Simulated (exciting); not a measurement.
Runs of exciting sodium on SnS2 (Berndtite-2T). Symmetry: P-3m1, No. 164, trigonal system. Conventional cell: a = 3.639 Å, b = 3.639 Å, c = 5.868 Å, α = 90.00°, β = 90.00°, γ = 120.00°. Sn (site symmetry -3m) has 6 S at 2.56 Å as nearest neighbours. S (site symmetry 3m) has 3 Sn at 2.56 Å as nearest neighbours. 

| task | level | spin | cell | k mesh | smearing | outputlevel | nempty | maxscl | reducebf | rgkmax | mesh quality | gap on the mesh (eV) | largest force (eV/Å) |
| --- | --- | --- | --- | --- | --- | --- | --- | --- | --- | --- | --- | --- | --- |
| band structure | PBE | off | as given | 8 × 8 × 5 | fermi-dirac 0.05 eV | normal | 12 | 60 | - | 7.5 | not flagged | 1.47 | - |
| electric field gradients | PBEsol+D2 | off | as given | 8 × 8 × 5 | gaussian 0.136 eV | normal | 12 | 60 | - | 7.5 | not flagged | 1.37 | 0.12 |
| band structure | LDA | off | as given | 8 × 8 × 5 | fermi-dirac 0.05 eV | normal | 12 | 60 | - | 7.5 | not flagged | 1.28 | - |
| band structure | PBEsol (libxc) | collinear, ferromagnetic start | as given | 4 × 4 × 3 | gaussian 0.05 eV | normal | 24 | 90 | 0.5 | 6.5 | coarse | 1.33 | - |
| band structure | PBE+D2 | off | cell strained at random at fixed volume | 4 × 4 × 3 | gaussian 0.136 eV | normal | 12 | 60 | - | 6.5 | coarse | 1.25 | - |
| band structure | PBEsol | off | as given | 8 × 8 × 5 | fermi-dirac 0.05 eV | low | 12 | 60 | - | 7.5 | not flagged | 1.37 | - |
| single point | PBE | off | as given | 8 × 8 × 5 | gaussian 0.011 eV | normal | 12 | 60 | - | 7.5 | not flagged | 1.47 | (a) |

Alike in all rows: potentials or basis all-electron LAPW+lo, shipped species files, valence relativity iora*.

Problem. Estimate the missing entries.

Solution. (a) 0.26.

Caveats: some runs use coarse meshes; spin-orbit coupling is left out, which moves the levels of the heavy elements; the dispersion energy is computed afterwards and isn't part of the total energy (some runs); an odd mesh through Γ misses points on the zone boundary, where band edges often lie (some runs); the tetrahedron DOS on this energy grid can lose part of the weight of narrow d or f bands (some runs); EFG.OUT prints the tensor in atomic units and with the sign opposite to the usual one (some runs).

A k mesh can miss the band edges, and the runs leave out spin-orbit coupling on Sn.

Time and hardware: 7 timed runs behind this (inputs of 3 atoms) took 58 s to 6 min of wall time each (median 4.4 min), on one thread of Arm Neoverse V1 or Intel Xeon 6975P-C (Granite Rapids). For example: PBE+D2 band structure, 58 s; PBE single point, 4.4 min; PBE band structure, 4.6 min; PBEsol band structure, 5.4 min; LDA band structure, 6 min. Launch command of the longest: `OMP_NUM_THREADS=1 exciting_smp`. Each time covers all that its run computed. The hosts were shared with other jobs.
